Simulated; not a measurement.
## Calculated gradients around a point defect for KF with a K vacancy

Defect: a K vacancy, cell charge -1, 53 atoms; a supercell of KF (rock salt type, Fm-3m) built from a Materials Project structure (computed, not necessarily an observed phase), with the ions relaxed around the defect (PBE).

Space group Fm-3m (No. 225); a = 15.9265 Å.

| site | Wyckoff | site symmetry | x | y | z |
| --- | --- | --- | --- | --- | --- |
| K1 | 48h | m.m2 | 0.1630 | 0.1630 | 0.0000 |
| K4 | 32f | .3m | 0.3335 | 0.1665 | 0.1665 |
| K14 | 24e | 4m.m | 0.5000 | 0.5000 | 0.3355 |
| F27 | 32f | .3m | 0.1673 | 0.1673 | 0.1673 |
| F29 | 24e | 4m.m | 0.5000 | 0.5000 | 0.1782 |
| F31 | 48i | m.m2 | 0.5000 | 0.3329 | 0.3329 |
| F40 | 4b | m-3m | 0.5000 | 0.5000 | 0.5000 |

One atom of each set is listed; the run and its k-mesh use a cell of 53 atoms with edges of 11.26, 11.26, 11.26 Å.

The vacancy sits at fractional position (0.0000, 0.0000, 0.0000).

Level of theory: DFT, PBE, plane waves and PAW, scalar-relativistic, 420 eV cutoff, Γ-centred 2×2×2 k-points, Fermi–Dirac smearing 0.01 eV, cell charge -1.

V_zz is the principal component of the electric field gradient with the largest magnitude, η = (V_xx − V_yy)/V_zz and C_Q = eQV_zz/h.

Moments used: Q(39K) = 60.30 mb. A dash for C_Q marks nuclei without such a moment.

Q: What gradients do the nuclei at and around the defect feel?

A: The run is not spin-polarised.

| site | atoms alike | distance (Å) | to the next image (Å) | V_zz (10²¹ V/m²) | η | C_Q (MHz) |
| --- | --- | --- | --- | --- | --- | --- |
| F29 | 6 | 2.84 | 9.47 | -0.72 | 0.00 | – |
| K1 | 12 | 3.67 | 7.59 | -0.58 | 0.73 | -0.845 |
| F27 | 8 | 4.61 | 7.95 | 0.039 | 0.00 | – |
| K14 | 6 | 5.34 | 8.38 | -1.22 | 0.00 | -1.78 |
| F31 | 12 | 5.93 | 5.93 | -0.15 | 0.89 | – |
| K4 | 8 | 6.50 | 6.50 | 0.11 | 0.00 | 0.159 |
| F40 | 1 | 7.96 | 7.96 | 0.00 | – | – |

In the pure host every site is cubic and has no gradient, so all of these come from the defect and its images; values under about 0.05 can also be noise of the relaxation.

The defect repeats with the cell of 53 atoms, so it feels its images. F31, K4 and F40 lie about as near to a second image as to the first, so V_zz and η there (zeros too) aren't those beside a lone defect. A uniform background compensates the cell's charge. Where η is near 1 the sign of V_zz means little.

Time and hardware: the run behind this (53 atoms in its input) took 3.6 min of wall time on one thread of Arm Neoverse V2, with a peak memory of 2 GiB. Launch command: `dft run input.yaml --threads 1 --pin off --max-ram 3072MiB --backend cpu --events-out ev --progress --plain --runs-dir out`. The machine was shared, and the program was a development build.
